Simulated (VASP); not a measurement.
# HCl (P1) in VASP: a series of runs, part 2 of 2

VASP 6.6.1. Earlier steps stand in the parts before.

## 4. Single point, PBEsol

The input, INCAR:

```
ALGO = Normal ; EDIFF = 1E-6
ENCUT = 520 ; GGA = PS
ISIF = 2 ; ISMEAR = -1
LASPH = T ; LCHARG = F
LREAL = Auto ; LWAVE = F
NBANDS = 86 ; NELM = 60
PREC = Accurate ; SIGMA = 0.05
```

The input, KPOINTS:

```
k-points
0
Gamma
  1 1 1
```

The input, POSCAR:

```
HCl
1.0
    5.8832500000     -5.1035300000      0.0000000000
    5.8832500000      5.1035300000      0.0000000000
    0.0000000000      0.0000000000     10.8534600000
H Cl
16 16
Direct
    0.2047385631      0.1514421193     -0.0398306162
    0.2497206188      0.3372678655      0.1798689082
    0.5734269411      0.1542660857      0.5361055369
    0.1958921675      0.2022211202      0.8012467913
    0.5655746667      0.4955055185      0.0901924363
    0.1441549642      0.8809587059      0.1245317162
    0.5062236574      0.6964449356      0.5111088998
    0.1319302825      0.7733686594      0.7192821460
    0.8455961269      0.2598642903     -0.0074906988
    0.5620840121      0.4333691813      0.3877473174
    0.9179316725      0.1281058068      0.5651101124
    0.6495973531      0.3700261543      0.8081846711
    0.9006075127      0.7249055966     -0.1044091009
    0.7012515826      0.9727891262      0.2553932110
    0.8516906496      0.4575516909      0.5432645442
    0.6102554162      0.9414379506      0.8860123868
    0.3157737938      0.0495854889      0.0456812850
    0.2012567486      0.3969840197      0.2831263026
    0.4899545866      0.0480643655      0.4739318153
    0.1440913677      0.3642331128      0.7951749949
    0.4459997355      0.6203496462      0.0438754093
    0.0982927554      0.8479699396      0.2288118259
    0.3703181411      0.6819063947      0.4611801214
    0.0498797344      0.9286440407      0.7485539174
    0.7673110699      0.1429001229      0.0471001874
    0.5983432977      0.3392677167      0.2744746836
    0.9668245514      0.2162460303      0.4755073497
    0.5961450178      0.3928151657      0.6946264141
    0.8300118905      0.6186091948     -0.0353159269
    0.6346458623      0.8735001455      0.1750593820
    0.8272827386      0.6206414530      0.5438726452
    0.6465161045      0.8588593258      0.7757065489
```

On the command line:

```
$ cat potpaw_PBE.64/H/POTCAR potpaw_PBE.64/Cl/POTCAR > POTCAR
$ mpirun -np 1 vasp_gam > vasp.out
```

It took 2.1 min on 1 thread of Intel Xeon Platinum 8259CL at 2.50GHz (Skylake/Cascade Lake), shared host; peak memory 0.6 GiB.

The run converged. Its results:

- Free energy: -96.3652 eV
- Pressure: 1.8 GPa
- Largest force: 3.244 eV/Å
- Band gap on the k mesh: 3.81 eV, direct

Forces on the atoms (eV/Å):
```
H    0.099 -1.774  1.765
H   -0.081 -0.621 -1.091
H   -0.405 -0.010 -0.153
H   -0.290 -0.714 -0.396
H   -0.072  1.135 -0.119
H    0.884 -0.099 -2.090
H    2.417 -1.566  1.494
H    0.419  0.768  0.042
H   -0.016  0.039  0.108
H   -0.634 -0.794 -2.379
H   -0.301 -0.154  0.375
H   -0.039  0.115 -0.298
H   -0.029 -0.076 -0.050
H   -0.432 -0.019 -0.345
H   -0.909 -1.264 -0.096
H   -0.354 -0.719 -1.434
Cl   0.329  2.060 -2.098
Cl  -0.334  0.999  1.120
Cl   0.479 -0.019  0.398
Cl   0.175  0.472  0.234
Cl  -0.539 -0.951  0.099
Cl  -1.278  0.278  2.459
Cl  -2.526  1.344 -1.389
Cl  -0.209 -0.885 -0.132
Cl   0.627  0.059 -0.659
Cl   1.087  0.534  2.256
Cl   0.105 -0.160 -0.356
Cl  -0.304 -0.077  0.417
Cl   0.167 -0.787  0.234
Cl   0.274 -0.059  0.998
Cl   1.441  1.478 -0.081
Cl   0.248  1.464  1.168
```

Stress tensor (GPa, compression positive):
```
 3.07 -0.52 -0.96
-0.52  1.41 -0.28
-0.96 -0.28  0.79
```

Levels at points of the mesh, in eV from the valence-band top:
```tsv
k point	band 61	band 62	band 63	band 64	band 65	band 66	band 67	band 68
(0.00, 0.00, 0.00)	-0.37	-0.25	-0.24	0.00	3.81	4.55	5.02	5.30
```

Caveat: the k mesh is coarse (spacing up to 0.81 Å⁻¹), so the values aren't converged; the PAW data sets were made with another functional, which shifts forces and pressure a little; an odd mesh through Γ misses points on the zone boundary, where band edges often lie.

## 5. Single point, PBEsol

The input, INCAR:

```
SYSTEM = HCl
PREC = Accurate
ENCUT = 520
EDIFF = 1E-6
ISMEAR = -1
SIGMA = 0.05
LREAL = Auto
LASPH = .True.
NELM = 100
ALGO = Normal
ISIF = 2
LWAVE = .False.
LCHARG = .False.
GGA = PS
NBANDS = 86
```

The input, KPOINTS:

```
regular mesh
0
Gamma
  1 1 1
  0 0 0
```

The input, POSCAR:

```
HCl
1.0
    5.8832500000     -5.1035300000      0.0000000000
    5.8832500000      5.1035300000      0.0000000000
    0.0000000000      0.0000000000     10.8534600000
H Cl
16 16
Direct
    0.2276066329     -0.0774175367     -0.0143088011
   -0.0164468254      0.5312133235      0.2874382916
    0.5616959932      0.1606598476      0.5629909725
    0.1906642519      0.5211022037      0.7436706820
    0.2914269025      0.6134980964      0.0420787472
    0.0457720785      0.9807523765      0.1973011371
    0.5345049996      0.6121571345      0.5306971233
    0.1746261901      1.0530965822      0.7112662690
    0.6855338999      0.2958624372     -0.0685956368
    0.4920520913      0.4652079266      0.3500450548
    0.8972678466      0.1522541013      0.5364188010
    0.7365711568      0.3948273050      0.7056367278
    0.9890606324      0.3959221577     -0.0563691210
    0.7298317030      0.8676186858      0.2949289904
    0.8789919212      0.4753105477      0.5021255894
    0.6661484419      0.9966059880      0.8589518918
    0.2772055518      0.0623346683      0.0336021877
    0.1508372346      0.4527067249      0.2725306031
    0.4770196366      0.0692430584      0.4894936730
    0.1912378648      0.3652742671      0.8002332897
    0.4469054134      0.6415745934      0.0237804350
    0.0847462064      0.8083825914      0.2054091506
    0.3876406828      0.6502040458      0.4852185386
    0.0691722684      0.9447231126      0.7407315271
    0.7254432956      0.1762351984      0.0179297662
    0.6547885626      0.3451009542      0.3183685203
    1.0002062227      0.1988589199      0.4528233393
    0.5755889858      0.3956938936      0.6958978980
    0.8681888087      0.5310888015     -0.0604507687
    0.6363895548      0.8402092639      0.2017605446
    0.8454664515      0.6156647260      0.5708317900
    0.6067430295      0.8902526787      0.7852979603
```

Potentials or basis: VASP PAW PBE potentials, release 64 (H, Cl).

On the command line:

```
$ cat potpaw_PBE.64/H/POTCAR potpaw_PBE.64/Cl/POTCAR > POTCAR
$ mpirun -np 1 vasp_gam > vasp.out
```

OUTCAR:

```text
SYSTEM = HCl
   PREC = Accurate
   ENCUT = 520
   EDIFF = 1E-6
   ISMEAR = -1
   LREAL = Auto
   LASPH = .True.
   NELM = 100
   ISIF = 2
   GGA = PS

 ion  position               nearest neighbor table
   1  0.228  0.923  0.986-  17 1.31
   2  0.984  0.531  0.287-  18 1.37
   3  0.562  0.161  0.563-  19 1.31
   4  0.191  0.521  0.744-  20 1.36
   5  0.291  0.613  0.042-  21 1.28
   6  0.046  0.981  0.197-  22 1.34
[... 24 lines left out ...]
  31  0.845  0.616  0.571-  15 1.32
  32  0.607  0.890  0.785-  16 1.28

  LATTYP: Found a base centered orthorhombic cell.
 ALAT       =    10.2070600000
 B/A-ratio  =     1.1527805264
 C/A-ratio  =     1.0633287156

  Lattice vectors:

 A1 = (  -5.8832500000,  -5.1035300000,   0.0000000000)
 A2 = (   5.8832500000,  -5.1035300000,   0.0000000000)
 A3 = (   0.0000000000,   0.0000000000,  10.8534600000)

Analysis of symmetry for initial positions (statically):
=====================================================================
 Subroutine PRICEL returns:
 Original cell was already a primitive cell.

 Routine SETGRP: Setting up the symmetry group for a
 base centered orthorhombic supercell.

 Subroutine GETGRP returns: Found  1 space group operations
 (whereof  1 operations were pure point group operations)
 out of a pool of  8 trial point group operations.

The static configuration has the point symmetry C_1 .

Analysis of symmetry for dynamics (positions and initial velocities):
=====================================================================
 Subroutine PRICEL returns:
 Original cell was already a primitive cell.

 Routine SETGRP: Setting up the symmetry group for a
 base centered orthorhombic supercell.

 Subroutine GETGRP returns: Found  1 space group operations
 (whereof  1 operations were pure point group operations)
 out of a pool of  8 trial point group operations.

The dynamic configuration has the point symmetry C_1 .

 Subroutine INISYM returns: Found  1 space group operations
 (whereof  1 operations are pure point group operations),
 and found     1 'primitive' translations

----------------------------------------------------------------------------------------

                                     Primitive cell

  volume of cell :     651.7577

  direct lattice vectors                    reciprocal lattice vectors
     5.883250000 -5.103530000  0.000000000     0.084987039 -0.097971404  0.000000000
     5.883250000  5.103530000  0.000000000     0.084987039  0.097971404  0.000000000
     0.000000000  0.000000000 10.853460000     0.000000000  0.000000000  0.092136517

  length of vectors
     7.788366262  7.788366262 10.853460000     0.129696542  0.129696542  0.092136517

  position of ions in fractional coordinates (direct lattice)
     0.227606633  0.922582463  0.985691199
     0.983553175  0.531213323  0.287438292
     0.561695993  0.160659848  0.562990973
     0.190664252  0.521102204  0.743670682
     0.291426902  0.613498096  0.042078747
     0.045772079  0.980752377  0.197301137
[... 24 lines left out ...]
     0.845466452  0.615664726  0.570831790
     0.606743030  0.890252679  0.785297960

  ion indices of the primitive-cell ions
   primitive index   ion index
                 1           1
                 2           2
                 3           3
                 4           4
                 5           5
                 6           6
[... 24 lines left out ...]
                31          31
                32          32

----------------------------------------------------------------------------------------

 KPOINTS: regular mesh

Automatic generation of k-mesh.
 Grid dimensions read from file:
 generate k-points for:    1    1    1

 Generating k-lattice:

  Cartesian coordinates                     Fractional coordinates (reciprocal lattice)
     0.084987039 -0.097971404  0.000000000     1.000000000  0.000000000  0.000000000
     0.084987039  0.097971404  0.000000000     0.000000000  1.000000000  0.000000000
     0.000000000  0.000000000  0.092136517     0.000000000  0.000000000  1.000000000

  Length of vectors
     0.129696542  0.129696542  0.092136517

  Shift w.r.t. Gamma in fractional coordinates (k-lattice)
     0.000000000  0.000000000  0.000000000

 Subroutine IBZKPT returns following result:
 ===========================================

 Found      1 irreducible k-points:

 Following reciprocal coordinates:
            Coordinates               Weight
  0.000000  0.000000  0.000000      1.000000
   k-points           NKPTS =      1   k-points in BZ     NKDIM =      1   number of bands    NBANDS=     86
   number of dos      NEDOS =    301   number of ions     NIONS =     32
   total plane-waves  NPLWV = 302400
   dimension x,y,z NGX =    60 NGY =   60 NGZ =   84
   dimension x,y,z NGXF=   120 NGYF=  120 NGZF=  168
   ions per type =              16  16
   NGX,Y,Z   is equivalent  to a cutoff of  12.81, 12.81, 12.87 a.u.
   NGXF,Y,Z  is equivalent  to a cutoff of  25.61, 25.61, 25.73 a.u.
 SYSTEM =  HCl
   PREC   = accura    normal or accurate (medium, high low for compatibility)
   ISTART =      0    job   : 0-new  1-cont  2-samecut
   ICHARG =      2    charge: 1-file 2-atom 10-const
   ISPIN  =      1    spin polarized calculation?
   LNONCOLLINEAR =      F non collinear calculations
   LSORBIT =      F    spin-orbit coupling
   LASPH  =      T    aspherical Exc in radial PAW
   ENCUT  =  520.0 eV  38.22 Ry    6.18 a.u.  14.48 14.48 20.18*2*pi/ulx,y,z
   NELM   =    100;   NELMIN=  2; NELMDL= -5     # of ELM steps
   EDIFF  = 0.1E-05   stopping-criterion for ELM
   LREAL  =      T    real-space projection
   EDIFFG = 0.1E-04   stopping-criterion for IOM
   NSW    =      0    number of steps for IOM
   IBRION =     -1    ionic relax: 0-MD 1-quasi-New 2-CG
   NFREE  =      0    steps in history (QN), initial steepest desc. (CG)
   ISIF   =      2    stress and relaxation
   ISYM   =      2    0-nonsym 1-usesym 2-fastsym
   POTIM  = 0.5000    time-step for ionic-motion
   TEBEG  =    0.0;   TEEND  =   0.0 temperature during run
   PSTRESS=    0.0 pullay stress
   NELECT =     128.0000    total number of electrons
   NUPDOWN=      -1.0000    fix difference up-down
   EMIN   =  10.00;   EMAX   =-10.00  energy-range for DOS
   EFERMI =   0.00;   METHOD = LEGACY
   ISMEAR =    -1;   SIGMA  =   0.05  broadening in eV -4-tet -1-fermi 0-gaus
   EFERMI_NEDOS =   21; number of points for ismear=-14 and -15
   IALGO  =     38    algorithm
   IMIX   =      4    mixing-type and parameters
     AMIX     =   0.40;   BMIX     =  1.00
     AMIX_MAG =   1.60;   BMIX_MAG =  1.00
  volume/ion in A,a.u.               =      20.37       137.45
  Fermi-wavevector in a.u.,A,eV,Ry     =   0.951589  1.798243 12.320370  0.905522
  Thomas-Fermi vector in A             =   2.080073
   LORBIT       =      0    0 simple, 1 ext, 2 COOP (PROOUT), +10 PAW based schemes
   GGA     = PS    functional components
   LHFCALC =     F    Hartree Fock is set to
   AEXX    =    0.0000 exact exchange contribution
   IVDW    =     0    specifies the selected vdW correction
   LEPSILON=     F    determine dielectric tensor
   LRPA    =     F    only Hartree local field effects (RPA)
 non-spin polarized calculation
  energy-cutoff  :      520.00
  volume of cell :      651.76
 maximum number of plane-waves:      8776
 NGX is ok and might be reduce to    60
   NGX = 29   NGY = 29   NGZ = 41

 number of electron     128.0000002 magnetization

 Free energy of the ion-electron system (eV)
  ---------------------------------------------------
  ext. energy  EPLUGINS =         0.00000000
  ---------------------------------------------------
  free energy    TOTEN  =       -97.24278333 eV

  energy without entropy =      -97.24278333  energy(sigma->0) =      -97.24278333

 E-fermi :  -0.7300     XC(G=0):  -7.1001

 val. band max:       -1.9276240629   @ k =   0.0000   0.0000   0.0000
 cond. band min:       2.4454657965   @ k =   0.0000   0.0000   0.0000
 fundamental gap:      4.3730898594
 Fermi energy:        -0.7299638461

 k-point     1 :       0.0000    0.0000    0.0000
  band No.  band energies     occupation
      1     -17.2668      2.00000
      2     -16.8224      2.00000
      3     -16.7476      2.00000
      4     -16.6830      2.00000
      5     -16.4720      2.00000
      6     -16.4370      2.00000
[... 68 lines left out ...]
     75       4.6043      0.00000
     76       4.6515      0.00000
 [bands above 76 left out]

------------------------ aborting loop because EDIFF is reached ----------------------------------------

  FORCE on cell =-STRESS in cart. coord.  units (eV):
  Direction    XX          YY          ZZ          XY          YZ          ZX
  --------------------------------------------------------------------------------------
  -------------------------------------------------------------------------------------
  Total        8.5406697      0.1681544      2.8105035     -2.2385541     -1.3112960     -0.1784827
  in kB       20.9950217      0.4133640      6.9088939     -5.5029048     -3.2234812     -0.4387535
  external PRESSURE =       9.4390932 kB  Pullay stress =       0.0000000 kB

 VOLUME and BASIS-vectors are now :
 -----------------------------------------------------------------------------
  energy-cutoff  :      520.00
  volume of cell :      651.76
      direct lattice vectors                 reciprocal lattice vectors
     5.883250000 -5.103530000  0.000000000     0.084987039 -0.097971404  0.000000000
     5.883250000  5.103530000  0.000000000     0.084987039  0.097971404  0.000000000
     0.000000000  0.000000000 10.853460000     0.000000000  0.000000000  0.092136517

 POSITION                                       TOTAL-FORCE (eV/Angst)
 -----------------------------------------------------------------------------------
      6.76685      3.54683     10.69816         0.552311      0.200426      0.197124
      8.91175     -2.30853      3.11970         0.636913     -1.616375     -0.290942
      4.24980     -2.04670      6.11040        -0.280971      0.151271     -0.155673
      4.18750      1.68640      8.07140        -1.149447     -0.843558      0.696186
      5.32390      1.64370      0.45670        -0.437491      0.216967      0.177522
      6.03930      4.77170      2.14140        -0.598465     -0.891696     -0.074885
[... 24 lines left out ...]
      8.59620     -1.17280      6.19550         0.173607     -0.144522     -0.241098
      8.80720      1.44690      8.52320        -0.414343     -0.148240     -0.396050
 -----------------------------------------------------------------------------------
    total drift:                               -0.003414      0.004883     -0.001286

  FREE ENERGIE OF THE ION-ELECTRON SYSTEM (eV)
  ---------------------------------------------------
  free  energy   TOTEN  =       -97.2427833337 eV

  energy  without entropy=      -97.2427833336  energy(sigma->0) =      -97.24278333
```

It took 1.8 min on 1 thread of Intel Xeon Platinum 8259CL at 2.50GHz (Skylake/Cascade Lake), shared host; peak memory 0.61 GiB.

What came out:

```yaml
Free_energy: -97.2428 eV
Pressure: 0.9 GPa
Largest_force: 3.042 eV/Å
Band_gap_on_the_k_mesh: 4.37 eV, direct
```

Forces on the atoms (eV/Å):
```
H    0.552  0.200  0.197
H    0.637 -1.616 -0.291
H   -0.281  0.151 -0.156
H   -1.149 -0.844  0.696
H   -0.437  0.217  0.178
H   -0.598 -0.892 -0.075
H    1.077 -1.347  0.757
H   -0.090 -0.091 -0.016
H   -0.153 -0.398  0.688
H    0.641 -2.655 -0.441
H   -0.068 -0.178 -0.103
H    1.056 -0.658  0.117
H    0.047  0.478  0.050
H    0.244 -0.021  0.215
H    0.072  0.003  0.072
H    0.440  0.119  0.586
Cl  -0.228  0.125 -0.345
Cl  -1.030  1.170  0.149
Cl   0.064 -0.132  0.279
Cl   1.343  0.256 -1.010
Cl  -0.013 -0.373 -0.366
Cl   0.827  1.337  0.092
Cl  -1.108  1.556 -1.101
Cl   0.046  0.096 -0.100
Cl  -0.110  0.356 -0.762
Cl  -0.368  2.969  0.549
Cl   0.047 -0.070  0.296
Cl  -1.203  0.329  0.261
Cl   0.062  0.155  0.167
Cl  -0.076  0.050  0.054
Cl   0.174 -0.145 -0.241
Cl  -0.414 -0.148 -0.396
```

Stress tensor (GPa, compression positive):
```
 2.10 -0.55 -0.04
-0.55  0.04 -0.32
-0.04 -0.32  0.69
```

Caveat: the k mesh is coarse (spacing up to 0.81 Å⁻¹), so the values aren't converged; the PAW data sets were made with another functional, which shifts forces and pressure a little; an odd mesh through Γ misses points on the zone boundary, where band edges often lie. A hybrid or GW would open this gap; PBEsol tends to underestimate it.
